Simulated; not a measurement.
LiAlH4, one structure, two calculations

Cell: a Materials Project structure (computed, not necessarily an observed phase), atoms as given.

```cif
data_LiAlH4
_symmetry_space_group_name_H-M 'Pnma'
_symmetry_Int_Tables_number 62
_cell_length_a 6.5511
_cell_length_b 5.4027
_cell_length_c 6.7764
_cell_angle_alpha 90.000
_cell_angle_beta 90.000
_cell_angle_gamma 90.000
loop_
_atom_site_label
_atom_site_type_symbol
_atom_site_symmetry_multiplicity
_atom_site_Wyckoff_symbol
_atom_site_fract_x
_atom_site_fract_y
_atom_site_fract_z
Li Li 4 c 0.2460 0.2500 0.2471
Al Al 4 c 0.5089 0.2500 0.8269
H9 H 4 c 0.3029 0.2500 0.9637
H13 H 4 c 0.7122 0.2500 0.9661
H17 H 8 d 0.4927 0.0147 0.2917
```

One atom of each set is listed.

First run. Level of theory: DFT, PBE, plane waves and PAW, scalar-relativistic, 420 eV cutoff, Γ-centred 4×5×4 k-points, Fermi–Dirac smearing 0.02 eV.

| site | V_zz (10²¹ V/m²) | η |
| --- | --- | --- |
| Li | 0.068 | 0.91 |
| Al | 1.26 | 0.35 |
| H9 | 0.96 | 0.16 |
| H13 | 0.95 | 0.17 |
| H17 | 0.86 | 0.21 |

Second run. The same atoms and settings, except that the functional is r2SCAN and the cutoff is 500 eV.

**Question.** Given the first result, estimate the second.

**Answer.** 

```
site    V_zz     η  change of V_zz
  Li  -0.067  0.99               –
  Al    1.30  0.41           +0.04
  H9    0.95  0.16           -0.01
 H13    0.95  0.18            0.00
 H17    0.85  0.22           -0.01
```

The largest change of V_zz along a kept axis is on Al, from 1.26 to 1.30. In per cent, |V_zz| changes by +3 on Al, -1 on H (all sites that start above 0.5). On Li the largest principal value lies along another axis in the second run, so the two V_zz can't be compared directly.

For the first run: With these PAW files V_zz is typically within 2 to 3 % of all-electron values, but misses above 10 % occur on Li.
For the second run: With these PAW files V_zz is typically within 2 to 3 % of all-electron values, but misses above 10 % occur on Al, Li.

Timing: of two timed runs behind this (inputs of 24 atoms), the shorter needed 24 s of wall time and the longer 53 s, on one thread of Arm Neoverse V1. Launch command: `dft run input.yaml --threads 1 --pin off --max-ram 2560MiB --backend cpu --events-out ev --progress --plain --runs-dir out`. The hosts were shared with other jobs. The program was a development build.
